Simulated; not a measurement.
Write the native input for the program that does the following.

* Task: elastic constants
* Functional: PBEsol
* Potentials or basis: built-in PAW
* Cutoff: 420 eV (not typed: the program's choice for these potentials)
* k mesh: 6 × 6 × 6
* Occupations: fermi-dirac, width 0.05 eV
* Spin: no spin polarisation
* Atoms under strain: relaxed

The system is LuSb.

```
Lu Sb
1.0
     0.00000    3.03933    3.03933
     3.03933    0.00000    3.03933
     3.03933    3.03933    0.00000
Lu Sb
1 1
Cartesian
  0.0000 0.0000 0.0000
  3.0393 3.0393 3.0393
```

The cell is a database's computed one.

These files were run (other wordings do the same):

input.yaml

```yaml
crystal:
  lattice:
    - [0.0, 3.0393308489, 3.0393308489]
    - [3.0393308489, 0.0, 3.0393308489]
    - [3.0393308489, 3.0393308489, 0.0]
  atoms:
    - { symbol: Lu, position: [0.0, 0.0, 0.0] }
    - { symbol: Sb, position: [0.5, 0.5, 0.5] }
hamiltonian:
  xc: pbesol
  pseudopotentials: { kind: paw }
kpoints:
  mp_grid: { grid: [6, 6, 6] }
scf:
  occupations: { method: fermi_dirac, width: 0.05 }
output:
  forces: true
  stress: true
elastic:
  mode: relaxed_ion
  stencil: two_point
```

Potentials or basis: built-in PAW.

Run with:

```sh
$ dft run input.yaml --threads 2 --pin off --max-ram 5632MiB --backend cpu --events-out ev --progress --plain --runs-dir out
```

It gave:

```json
{"Pressure": "-2.5 GPa", "Band gap on the k mesh": "none (metal or under the smearing width)", "Elastic constants C11, C12, C44": "136, 17, 22 GPa", "Voigt bulk modulus": "56 GPa"}
```

Caveat: elastic constants of metals need much finer meshes, so these are rough; the PAW data sets come from PBE, with cores solved anew for the run's functional, which leaves a small shift of forces and pressure.

Run time: 9.6 s on 2 threads of Arm Neoverse V1, with other jobs on the host, peak memory 0.4 GiB.
